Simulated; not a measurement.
# TiPd (P4/mmm): notebook

Runs on TiPd. Level: LDA. Tasks: single point, equation of state.

Everything below comes from runs of the program. Logs are shortened: lines on timing, memory, paths and dates and some standing lists are left out, and cuts for length are marked.

## (1) The crystal as given

Symmetry: P4/mmm, No. 123, tetragonal system. Conventional cell: a = 2.815 Å, b = 2.815 Å, c = 3.866 Å, α = 90.00°, β = 90.00°, γ = 90.00°. Pd (site symmetry 4/mmm) is surrounded by 8 Ti at 2.77 Å and 4 Pd at 2.81 Å. Ti (site symmetry 4/mmm) has 8 Pd at 2.77 Å and 4 Ti at 2.81 Å as nearest neighbours.

The cell comes from a database or a generator and needn't be the stable form of this composition.

## (2) Single point, LDA, 14.39 Å³/atom (volume scaled by 0.94)

input.yaml reads:

```yaml
crystal:
  lattice:
    - [2.7572498757, 0.0, 0.0]
    - [0.0, 2.7572498757, 0.0]
    - [0.0, 0.0, 3.7868489491]
  atoms:
    - { symbol: Pd, position: [0.5, 0.5, 0.5] }
    - { symbol: Ti, position: [0.0, 0.0, 0.0] }
hamiltonian:
  xc: lda
  pseudopotentials: { kind: paw }
kpoints:
  mp_grid: { grid: [9, 9, 7] }
scf:
  occupations: { method: fermi_dirac, width: 0.05 }
output:
  forces: true
  stress: true
  eigenvalues: true
  write_density: true
  write_potential: true
  elf: true
  volumetric_format: npy
```

Potentials or basis: built-in PAW.

Command:

```bash
$ dft run input.yaml --threads 2 --pin off --max-ram 5632MiB --backend cpu --events-out ev --progress --plain --runs-dir out
```

The program printed:

```text
Warning: RAYON_NUM_THREADS=2 ignored (pool sized by the plan → 2); use --threads N
Engine: dft, x86_64-unknown-linux-gnu
Pseudopotentials: kind: paw
Pseudopotential: Pd, paw, valence charge 18, recommended cutoff 420 eV (normal), Pd.paw
Pseudopotential: Ti, paw, valence charge 12, recommended cutoff 420 eV (normal), Ti.paw
Functional definition: SPW92
  exchange = slater_x
  correlation = pw_c
Crystal: 2 atoms, lattice volume = 28.789 Å³
Basis set: ecut = 420 eV, 561 PW (Γ)
Bands: 19, of which v1, the nominal top of the filled ones, is band 15 counted from 1 (14 counted from 0)
Symmetry: 16 space group operations
Space group: P4/mmm (ITA 123), of the structure as read, at distance tolerance 3.1e-5 Å
k-points: 60 of 567
Non-local potential: Pd, projectors of the file, l = 0: 2, l = 1: 2, l = 2: 2, l = 3: 1
Non-local potential: Ti, projectors of the file, l = 0: 3, l = 1: 2, l = 2: 3, l = 3: 1
PAW form: soft (Blöchl's): semilocal exchange-correlation on the pseudo side does not see the compensation charge
PAW frozen core: Pd, regenerated for the run's functional, and the local potential with it (the file was generated under x = pbe(κ = 0.804, μ = 0.2195149727645171), c = pbe(β = 0.06672455060314922))
PAW frozen core: Ti, regenerated for the run's functional, and the local potential with it (the file was generated under x = pbe(κ = 0.804, μ = 0.2195149727645171), c = pbe(β = 0.06672455060314922))
PAW one-centre angular grid: Pd, 590 points (default); XC on 64 Gauss nodes
PAW one-centre angular grid: Ti, 590 points (default); XC on 64 Gauss nodes
Initial density: superposition of atomic densities (neutral atoms: chi_scale 0, normalization atom), corrected by the library's trained network
Initial wavefunctions: pseudopotential atomic-orbital guess
Functional: x = slater, c = lda
SCF iter   1: F=—  HF=-9296.093507 eV  |F-HF|=—  |Δ(HF+E_count)|=         —  Δρ=1.08e-2  dr2=3.18e-2  ethr=1.77e-3  ⟨swp⟩=5.2  Hψ=4653  notcnv=0
preconditioner: auto → none  [metal: Δε(μ)=0.013 eV  Ē_g=5.248 eV  σ=0.050 eV  W_gap=0.06  n_scr=6 (ndim 8)  ℏωp=25.9 eV  f_vac=0.000  D(μ)=1.97/eV (n_scr^D=20)  sad-step TF]
SCF iter   2: F=—  HF=-9296.088873 eV  |F-HF|=—  |Δ(HF+E_count)|=   4.63e-3  Δρ=4.77e-3  dr2=6.64e-3  ethr=1.06e-4  ⟨swp⟩=2.0  Hψ=1845  notcnv=0  defer=1
SCF iter   3: F=—  HF=-9296.087262 eV  |F-HF|=—  |Δ(HF+E_count)|=   1.61e-3  Δρ=8.40e-4  dr2=2.47e-4  ethr=2.21e-5  ⟨swp⟩=2.0  Hψ=1501  notcnv=0  defer=1
SCF iter   4: F=—  HF=-9296.087223 eV  |F-HF|=—  |Δ(HF+E_count)|=   3.89e-5  Δρ=1.65e-4  dr2=8.18e-6  ethr=8.22e-7  ⟨swp⟩=2.5  Hψ=1685  notcnv=0  defer=1
SCF iter   5: F=—  HF=-9296.087226 eV  |F-HF|=—  |Δ(HF+E_count)|=   2.99e-6  Δρ=3.27e-5  dr2=9.85e-8  ethr=2.73e-8  ⟨swp⟩=2.0  Hψ=1558  notcnv=0  defer=1
SCF iter   6: F=-9296.087227 eV  HF=-9296.087227 eV  |F-HF|=2.31e-9  |Δ(HF+E_count)|=   1.41e-7  Δρ=5.48e-6  dr2=6.32e-9  ethr=3.28e-10  ⟨swp⟩=5.0  Hψ=6353  notcnv=0
SCF 1 converged in 6 iterations: F = -9296.087227 eV  dr2 = 6.32e-9
SCF converged after 6 iterations
Free energy (F): -9296.087227 eV
Harris-Foulkes:  -9296.087227 eV  (|F-HF|=2.31e-9)
Internal energy: -9296.070525 eV  (E = F + TS)
E sigma→0 (E₀):  -9296.078876 eV
Entropy (-TS):   -0.016701 eV (-8.351 meV/atom)
Fermi energy:    18.732806 eV
--- Per-component energies (eV) ---
  E_band       = -270.827892
  E_kinetic    = 789.954712
  E_local      = -2560.319236  (includes V_loc(G=0)·N_el)
  E_nonlocal   = 232.359093
  E_hartree    = 1053.219197
  E_xc         = -267.031067
  E_vxc        = -336.477923  (∫ρ·V_xc dr)
  E_paw        = -4621.003884  (= ΣΔE_a)
  E_vpaw       = -502.778236  (= ΣTr[D̂ρ^β])
  E_aug_tail   = 0.000321  (compensation charges beyond the density's cutoff)
  E_ewald      = -3924.256344
  E_core_change = 1.006684  (= ΣΔE_core)
  E_smearing   = -0.016701  (= −TS)
  E_closure    = 0.000000  (closes the sum)
  Σ components = -9296.087227   (vs F -9296.087227, Δ=0.00e0)
--- Forces (eV/Å), atoms counted from 1 ---
  atom   1  Pd     0.00000000     0.00000000     0.00000000
  atom   2  Ti     0.00000000    -0.00000000     0.00000000
  max |Σ_I F_I| component: 6.31e-30 eV/Å
--- Stress (GPa, compression-positive) ---
        1.524605       0.000000       0.000000
        0.000000       1.524605       0.000000
        0.000000       0.000000       1.633706
  P = ⅓ Tr σ = 1.5610 GPa (15.610 kbar)
--- Band table (eV; the first three rows and the last of 60) ---
  k-point 0: bands = ["-66.3999", "-37.5897", "-32.2336", "-32.0361", "-32.0361", "-14.2148", "-13.8142", "-13.8142", "11.1450", "12.9923", "13.1418", "15.6438", "15.6438", "16.8270", "18.2083", "19.4359", "21.6978", "21.6978", "21.9678"]
  k-point 1: bands = ["-66.3998", "-37.5907", "-32.2321", "-32.0360", "-32.0360", "-14.2241", "-13.8148", "-13.8148", "11.3975", "13.1253", "13.1975", "15.6980", "15.6980", "16.8408", "18.0826", "19.1007", "21.3692", "21.4619", "21.4619"]
  k-point 2: bands = ["-66.3997", "-37.5930", "-32.2288", "-32.0357", "-32.0357", "-14.2448", "-13.8161", "-13.8161", "12.0574", "13.3316", "13.5167", "15.8295", "15.8295", "16.8723", "17.7960", "17.9360", "20.3601", "20.9647", "20.9647"]
  k-point 59: bands = ["-66.3647", "-37.4362", "-32.2246", "-32.2242", "-32.1943", "-14.3229", "-14.3218", "-14.1180", "13.4054", "14.2041", "14.2525", "15.6548", "16.9365", "17.1131", "17.5447", "18.3648", "20.9129", "22.6147", "25.8906"]
```

rho_z.tsv:

```text
# z_ang	rho[e/angstrom^3]
# format = dft-planar-average/11
# lattice	2.757249876	0.000000000	0.000000000
# lattice	0.000000000	2.757249876	0.000000000
# lattice	0.000000000	0.000000000	3.786848949
# sites	2
# site	46	1.378624938	1.378624938	1.893424475
# site	22	0.000000000	0.000000000	0.000000000
0.000000	1.487104e0
0.140254	1.409409e0
0.280507	1.187930e0
0.420761	8.783850e-1
0.561015	5.853505e-1
0.701268	3.974593e-1
[... 19 lines left out ...]
3.506342	1.187930e0
3.646595	1.409409e0
```

It took 0.68 s on 2 threads of Intel Xeon 6975P-C (Granite Rapids), shared host; peak memory 0.39 GiB.

What came out:

```
Free energy            : -9296.0872 eV
Pressure               : 1.6 GPa
Band gap on the k mesh : none (metal or under the smearing width)
```

Caveat: the PAW data sets come from PBE, with cores solved anew for the run's functional, which leaves a small shift of forces and pressure.

## (3) Single point, LDA, 14.70 Å³/atom (volume scaled by 0.96)

input.yaml reads:

```yaml
crystal:
  lattice:
    - [2.7766677681, 0.0, 0.0]
    - [0.0, 2.7766677681, 0.0]
    - [0.0, 0.0, 3.8135177781]
  atoms:
    - { symbol: Pd, position: [0.5, 0.5, 0.5] }
    - { symbol: Ti, position: [0.0, 0.0, 0.0] }
hamiltonian:
  xc: lda
  pseudopotentials: { kind: paw }
kpoints:
  mp_grid: { grid: [9, 9, 7] }
scf:
  occupations: { method: fermi_dirac, width: 0.05 }
output:
  forces: true
  stress: true
  eigenvalues: true
```

Potentials or basis: built-in PAW.

Command:

```bash
$ dft run input.yaml --threads 2 --pin off --max-ram 5632MiB --backend cpu --events-out ev --progress --plain --runs-dir out
```

Wall time 0.53 s (2 threads of Intel Xeon 6975P-C (Granite Rapids), shared host); peak memory 0.37 GiB.

It converged, with:

```yaml
Free_energy: -9296.0854 eV
Pressure: -2.4 GPa
Band_gap_on_the_k_mesh: none (metal or under the smearing width)
```

Caveat: the PAW data sets come from PBE, with cores solved anew for the run's functional, which leaves a small shift of forces and pressure.

## (4) Single point, LDA, 15.01 Å³/atom (volume scaled by 0.98)

input.yaml: that of step 3 with these lines changed.

```diff
@@ -2,5 +2,5 @@
   lattice:
-    - [2.7766677681, 0.0, 0.0]
-    - [0.0, 2.7766677681, 0.0]
-    - [0.0, 0.0, 3.8135177781]
+    - [2.7958178061, 0.0, 0.0]
+    - [0.0, 2.7958178061, 0.0]
+    - [0.0, 0.0, 3.8398187318]
   atoms:
```

Command:

```bash
$ dft run input.yaml --threads 2 --pin off --max-ram 5632MiB --backend cpu --events-out ev --progress --plain --runs-dir out
```

Wall time 0.53 s (2 threads of Intel Xeon 6975P-C (Granite Rapids), shared host); peak memory 0.38 GiB.

It converged, with:

```
Free energy            : -9296.0693 eV
Pressure               : -5.9 GPa
Band gap on the k mesh : none (metal or under the smearing width)
```

Caveat: the PAW data sets come from PBE, with cores solved anew for the run's functional, which leaves a small shift of forces and pressure.

## (5) Single point, LDA, 15.31 Å³/atom

input.yaml: that of step 4 with these lines changed.

```diff
@@ -2,5 +2,5 @@
   lattice:
-    - [2.7958178061, 0.0, 0.0]
-    - [0.0, 2.7958178061, 0.0]
-    - [0.0, 0.0, 3.8398187318]
+    - [2.81470904, 0.0, 0.0]
+    - [0.0, 2.81470904, 0.0]
+    - [0.0, 0.0, 3.86576424]
   atoms:
```

Command:

```bash
$ dft run input.yaml --threads 2 --pin off --max-ram 5632MiB --backend cpu --events-out ev --progress --plain --runs-dir out
```

Run time: 0.54 s. Hardware: 2 threads of Intel Xeon 6975P-C (Granite Rapids), shared host; peak memory 0.35 GiB.

It converged, with:

| Item | Value |
| --- | --- |
| Free energy | -9296.0405 eV |
| Pressure | -9.1 GPa |
| Band gap on the k mesh | none (metal or under the smearing width) |

Caveat: the PAW data sets come from PBE, with cores solved anew for the run's functional, which leaves a small shift of forces and pressure.

## (6) Single point, LDA, 15.62 Å³/atom (volume scaled by 1.02)

input.yaml: that of step 5 with these lines changed.

```diff
@@ -2,5 +2,5 @@
   lattice:
-    - [2.81470904, 0.0, 0.0]
-    - [0.0, 2.81470904, 0.0]
-    - [0.0, 0.0, 3.86576424]
+    - [2.8333500405, 0.0, 0.0]
+    - [0.0, 2.8333500405, 0.0]
+    - [0.0, 0.0, 3.8913660738]
   atoms:
```

Potentials or basis: built-in PAW.

Command:

```bash
$ dft run input.yaml --threads 2 --pin off --max-ram 5632MiB --backend cpu --events-out ev --progress --plain --runs-dir out
```

It took 0.54 s on 2 threads of Intel Xeon 6975P-C (Granite Rapids), shared host; peak memory 0.38 GiB.

Results (log left out):

- Free energy: -9296.0003 eV
- Pressure: -11.9 GPa
- Band gap on the k mesh: none (metal or under the smearing width)

Caveat: the PAW data sets come from PBE, with cores solved anew for the run's functional, which leaves a small shift of forces and pressure.

## (7) Single point, LDA, 15.93 Å³/atom (volume scaled by 1.04)

input.yaml: that of step 6 with these lines changed.

```diff
@@ -2,5 +2,5 @@
   lattice:
-    - [2.8333500405, 0.0, 0.0]
-    - [0.0, 2.8333500405, 0.0]
-    - [0.0, 0.0, 3.8913660738]
+    - [2.8517489329, 0.0, 0.0]
+    - [0.0, 2.8517489329, 0.0]
+    - [0.0, 0.0, 3.9166353927]
   atoms:
@@ -19 +19,5 @@
   eigenvalues: true
+  write_density: true
+  write_potential: true
+  elf: true
+  volumetric_format: npy
```

Command:

```bash
$ dft run input.yaml --threads 2 --pin off --max-ram 5632MiB --backend cpu --events-out ev --progress --plain --runs-dir out
```

Run time: 0.71 s. Hardware: 2 threads of Intel Xeon 6975P-C (Granite Rapids), shared host; peak memory 0.39 GiB.

Results (log left out):

```yaml
Free_energy: -9295.9500 eV
Pressure: -14.4 GPa
Band_gap_on_the_k_mesh: none (metal or under the smearing width)
```

Caveat: the PAW data sets come from PBE, with cores solved anew for the run's functional, which leaves a small shift of forces and pressure.

## (8) Single point, LDA, 16.23 Å³/atom (volume scaled by 1.06)

input.yaml reads:

```yaml
crystal:
  lattice:
    - [2.8699134286, 0.0, 0.0]
    - [0.0, 2.8699134286, 0.0]
    - [0.0, 0.0, 3.9415827876]
  atoms:
    - { symbol: Pd, position: [0.5, 0.5, 0.5] }
    - { symbol: Ti, position: [0.0, 0.0, 0.0] }
hamiltonian:
  xc: lda
  pseudopotentials: { kind: paw }
kpoints:
  mp_grid: { grid: [9, 9, 7] }
scf:
  occupations: { method: fermi_dirac, width: 0.05 }
output:
  forces: true
  stress: true
  eigenvalues: true
```

Command:

```bash
$ dft run input.yaml --threads 2 --pin off --max-ram 5632MiB --backend cpu --events-out ev --progress --plain --runs-dir out
```

Wall time 0.57 s (2 threads of Intel Xeon 6975P-C (Granite Rapids), shared host); peak memory 0.39 GiB.

Results (log left out):

```yaml
Free_energy: -9295.8908 eV
Pressure: -16.6 GPa
Band_gap_on_the_k_mesh: none (metal or under the smearing width)
```

Caveat: the PAW data sets come from PBE, with cores solved anew for the run's functional, which leaves a small shift of forces and pressure.

## (9) Equation of state, LDA

Potentials or basis: built-in PAW.

No new run: the results of the series are fitted here.

What came out:

```
Equilibrium volume                        : 14.51 Å³/atom
Bulk modulus at fixed shape and positions : 191 GPa
Pressure derivative of the bulk modulus   : 4.6
```

Energy against volume, from the lowest point:
| volume (Å³/atom) | energy (meV/atom) |
| --- | --- |
| 14.395 | 0.00 |
| 14.701 | 0.89 |
| 15.007 | 8.95 |
| 15.313 | 23.38 |
| 15.620 | 43.48 |
| 15.926 | 68.62 |
| 16.232 | 98.22 |

Caveat: the cell was scaled at fixed shape and fractional positions, which overstates the stiffness of a crystal with free parameters, most of all of layers and chains.
